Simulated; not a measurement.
# Ti6CO: the cost of one run

Method: DFT PBE, scalar-relativistic, plane waves, PAW.

16 further runs of the same task are left out: 16 set aside as unsound or not needed. Runs told in other sessions of the task aren't counted.

**1. Starting point**

The structure is monoclinic, space group Cm (No. 8). The conventional cell has a = 7.974 Å, b = 4.604 Å, c = 22.497 Å, α = 90.00°, β = 90.00°, γ = 90.00°. Around Ti (site symmetry m) lie 4 Ti at 2.71 to 2.82 Å. Ti (site symmetry m) has 7 Ti at 2.49 to 2.82 Å in its first shell of neighbours. Around Ti (site symmetry m) lie 7 Ti at 2.62 to 2.82 Å. Ti (site symmetry m) is surrounded by 1 O at 2.68 Å and 7 Ti at 2.71 to 2.78 Å. Ti (site symmetry m) has 1 C at 1.99 Å in its first shell of neighbours. Ti (site symmetry m) is surrounded by 2 C at 2.52 Å and 2 O at 2.52 Å and 4 Ti at 2.62 to 2.86 Å. C (site symmetry m) has 1 O at 1.28 Å and 1 Ti at 1.99 Å in its first shell of neighbours. O (site symmetry m) is surrounded by 1 C at 1.28 Å.

As a file:

```cif
data_structure
_symmetry_space_group_name_H-M 'P 1'
_symmetry_Int_Tables_number 1
_cell_length_a 4.6037
_cell_length_b 4.6037
_cell_length_c 22.4968
_cell_angle_alpha 90.000
_cell_angle_beta 90.000
_cell_angle_gamma 120.000
_cell_volume 412.93
loop_
_atom_site_label
_atom_site_type_symbol
_atom_site_fract_x
_atom_site_fract_y
_atom_site_fract_z
_atom_site_occupancy
Ti1 Ti 0.66667 0.33333 0.17780 1
Ti2 Ti 0.33333 0.66667 0.21957 1
Ti3 Ti 0.00000 0.00000 0.26135 1
Ti4 Ti 0.66667 0.33333 0.29805 1
Ti5 Ti 0.33333 0.66667 0.33046 1
Ti6 Ti 0.00000 0.00000 0.37769 1
C1 C 0.41949 0.83897 0.41325 1
O1 O 0.58051 0.16103 0.41325 1
```

This is the geometry of the first run shown, built on a cell relaxed beforehand with the same method.

**2. What is varied**

Atoms count from 1 in the order of the input.

CO lies flat over one site of a rigid substrate while its bond length and height are varied.

First coordinate, distance C7-O8: 8 values from 1.040 to 2.760 Å. Second coordinate, height of the CO axis above the plane of Ti6: 8 values from 0.80 to 3.60 Å.

Nothing else is relaxed. Points are written as (first, second).

**3. The run at (1.284 Å, 0.80 Å)**

A dipole layer in the vacuum cancels the field that periodic copies would set up if the slab's two faces differ.

The input, input.yaml:

```yaml
crystal:
  lattice:
    - [4.6037402164, 0.0, 0.0]
    - [-2.3018701082, 3.9869559799, 0.0]
    - [0.0, 0.0, 22.4968206792]
  atoms:
    - { symbol: Ti, position: [0.6666666667, 0.3333333333, 0.1778029019] }
    - { symbol: Ti, position: [0.3333333333, 0.6666666667, 0.2195747837] }
    - { symbol: Ti, position: [0.0, 0.0, 0.2613466656] }
    - { symbol: Ti, position: [0.6666666667, 0.3333333333, 0.2980472718] }
    - { symbol: Ti, position: [0.3333333333, 0.6666666667, 0.3304570052] }
    - { symbol: Ti, position: [0.0, 0.0, 0.3776898434] }
    - { symbol: C, position: [0.4194874482, 0.8389748963, 0.4132504238] }
    - { symbol: O, position: [0.5805125518, 1.1610251037, 0.4132504238] }
basis:
  ecutwfc: 420
kpoints:
  mp_grid: { grid: [6, 6, 1] }
hamiltonian:
  xc: pbe
  pseudopotentials: { kind: paw, paw: { folder: soft_1 } }
scf:
  occupations: { method: gaussian, width: 0.1 }
output:
  forces: true
  eigenvalues: true
  write_density: true
  write_potential: true
  elf: true
  volumetric_format: npy
efield:
  axis: 3
  dipole_correction: true
  ramp_width: 0.04
```

Command:

```bash
$ dft run input.yaml --threads 1 --pin off --max-ram 3072MiB --backend cpu --events-out ev --progress --plain --runs-dir out
```

Q: Estimate wall time and peak memory on 1 thread of Arm Neoverse V1, shared host.

About 53 s, with a peak of 0.59 GiB.
